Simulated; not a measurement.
HgPd, DFT, PBE, all-electron LAPW, scalar-relativistic, run on 1 thread of Intel(R) Xeon(R) Platinum 8259CL CPU @ 2.50GHz (Skylake/Cascade Lake) on a shared host.

The geometry is COD entry 1537801, unchecked; take it as a test cell. The listed cell was then made from it by scaling, straining or moving an atom.

Command: `dft run input.yaml --threads 1 --pin off --max-ram 2048MiB --backend cpu --events-out ev --progress --plain --runs-dir out`

```yaml
crystal:
  lattice:
    - [3.060252083, 0.0, 0.0]
    - [0.0, 3.060252083, 0.0]
    - [0.0, 0.0, 3.692]
  atoms:
    - { symbol: Hg, position: [0.0, 0.0, 0.0] }
    - { symbol: Pd, position: [0.5, 0.5, 0.5] }
kpoints:
  mp_grid: { grid: [11, 11, 9] }
scf:
  occupations: { method: fermi_dirac, width: 0.05 }
hamiltonian:
  xc: pbe
  pseudopotentials: { kind: all_electron, lapw: { basis_error: 0.0005 } }
output:
  forces: true
  stress: true
  eigenvalues: true
```

(1) How large is the problem that the program sets up?

(2) Estimate the wall time and the peak memory.

(3) And the same cell and mesh by PAW (frozen-core files), asked for forces, stress, eigenvalues, efg, on the same hardware?

(4) And the same cell and mesh by all-electron PAW (datasets made for this crystal), asked for forces, stress, eigenvalues, efg, on the same hardware?

Answers

(1) 105 irreducible k-points, 353 plane waves at Γ, 44 bands.

(2) 59 s of wall time for 11 SCF iterations, with a peak of 0.65 GiB. Times on shared machines scatter by tens of per cent.

(3) 6.2 s, peak memory 0.48 GiB.

(4) 17 s, peak memory 0.65 GiB.
